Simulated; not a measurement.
Moments in MnNi

```yaml
crystal:
  lattice:
    - [2.98000, 0.00000, 0.00000]
    - [0.00000, 2.98000, 0.00000]
    - [0.00000, 0.00000, 2.98000]
  atoms:
    - { symbol: Mn, position: [0.00000, 0.00000, 0.00000] }
    - { symbol: Ni, position: [0.50000, 0.50000, 0.50000] }
```

Atoms are numbered in the order listed.

The conventional cell has a = 2.980 Å, b = 2.980 Å, c = 2.980 Å, α = 90.00°, β = 90.00°, γ = 90.00°. Mn (atom 1) has 8 Ni at 2.58 Å as nearest neighbours. Ni (atom 2) is surrounded by 8 Mn at 2.58 Å.

The geometry is COD entry 1523523, unchecked; take it as a test cell.

The magnetic state is the one reached from the start moments; no search over orders was made, so it needn't be the ground state.

Level of theory: DFT, PBE, all-electron LAPW, scalar-relativistic.

Numerical set-up: a Γ-centred 12×12×12 k mesh, Fermi–Dirac smearing of 0.05 eV, basis error target 1 meV/atom. PBE unless a row says otherwise.

Energies are extrapolated to zero smearing; site moments are those inside atomic spheres.

The runs: ferromagnetic start; antiferromagnetic start; no spin polarisation; spin-orbit coupling on.

Task: Tabulate energies, moments and gaps of the runs.

Result: 
```
                    run  E − E(first) (meV/atom)  spin moment Mn1 (μB)  spin moment Ni2 (μB)  cell spin moment (μB)  gap (eV)  P (GPa)
    ferromagnetic start                        0                  3.67                  0.81                   4.50      none     -7.9
antiferromagnetic start                        0                  3.67                  0.81                   4.50      none     -7.9
   no spin polarisation                      618                     0                     0                      0      none    -28.1
 spin-orbit coupling on                        –                     –                     –                   4.50      none     -7.9
```

From all-electron PAW (datasets made for this crystal), the contact spin densities (averaged over the Thomson radius about each nucleus) in the first state are Mn1 -3.22, Ni2 -3.45 e/Å³ (up less down).

Task: What Fermi-contact hyperfine field is that at Ni2?

Result: B = (2μ0/3) μB ρs(0) = 7.769 T·Å³ × (-3.45) = -26.8 T, opposed to the magnetisation of the spin-up electrons. Orbital and dipolar fields aren't included.

Timing: 5 timed runs behind this (inputs of 2 atoms) needed 11 s to 5.1 min of wall time each (median 56 s), on one thread (processor not recorded). The program was a development build.
